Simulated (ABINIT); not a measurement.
The system is Cr.

```
Cr
1.0
     2.71400    0.00000    0.00000
    -1.35700    2.35039    0.00000
     0.00000    0.00000    4.41000
Cr
2
Direct
  0.66667 0.33333 0.75000
  0.33333 0.66667 0.25000
```

This isn't the form of Cr at room conditions, which is bcc.

Alike in all runs: program ABINIT 10.8.3 (patched build); functional PBE; potentials or basis JTH PAW PBE v2.0; cutoff 626 eV; k mesh 11 × 11 × 6; occupations fermi-dirac, width 0.05 eV.

Starts and where they ended:

```csv
start,free energy over the lowest (meV/atom),net moment (μB),site or absolute moments (μB),gap
"collinear spin, ferrimagnetic start of up to 3 μB",10.2,0.00,"Cr +1.87, -1.87",none (metal or under the smearing width)
"collinear spin, antiferromagnetic start of up to 3 μB",10.2,0.00,"Cr +1.87, -1.87",none (metal or under the smearing width)
"collinear spin, ferromagnetic start of up to 3 μB",0.0,1.71,Cr +0.75,none (metal or under the smearing width)
no spin polarisation,9.3,-,-,none (metal or under the smearing width)
"collinear spin, ferromagnetic start of up to 5 μB",0.0,1.71,Cr +0.75,none (metal or under the smearing width)
```

The spin-polarised runs without a constraint all converged, yet they end up to 10 meV/atom apart: a converged run can sit in a state that isn't the lowest. Allowing spin polarisation gains 9 meV/atom. A still lower state may exist.

Caveats: the cell is far from rest, so the order of the states can change on relaxing; the moment fell far below its start of 5 μB, so a state of higher moment may lie lower in energy (some runs).

Timing: 5 timed runs behind this (PBE single point; inputs of 2 atoms) needed 36 s to 5.6 min of wall time each (median 93 s), on one thread of Intel Xeon 6975P-C (Granite Rapids). Launch command: `abinit run.abi > log 2>&1`. The hosts were shared with other jobs, which can slow a run.
